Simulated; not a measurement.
Input and command of a calculation (plane waves; scalar-relativistic PAW potentials unless the input names others):

```yaml
crystal:
  lattice:
    - [3.0744059892, 0.0, 0.0]
    - [-1.5372029945, 2.6625136881, 0.0]
    - [0.0, 0.0, 5.20485228]
  atoms:
    - { symbol: Zr, position: [0.3333333333, 0.6666666667, 0.25] }
    - { symbol: Zr, position: [0.6666666667, 0.3333333333, 0.75] }
basis:
  ecutwfc: 420
kpoints:
  mp_grid: { grid: [0, 15, 8] }
hamiltonian:
  xc: pbe
scf:
  occupations: { method: gaussian, width: 0.1 }
  max_iter: 100
output:
  forces: true
  eigenvalues: true
  stress: true
```

```bash
dft run input.yaml --threads 1 --pin off --max-ram 1331MiB --backend cpu --events-out ev --progress --plain --runs-dir out
```

Will this input run?

The program refuses it, because of a mesh with a zero (kpoints.mp_grid.grid: [15, 15, 8] → [0, 15, 8]). With the sound run's settings it is accepted.

Abridged log:
```
Error: invalid value for `kpoints.mp_grid.grid`: each dimension must be in 1..=255
```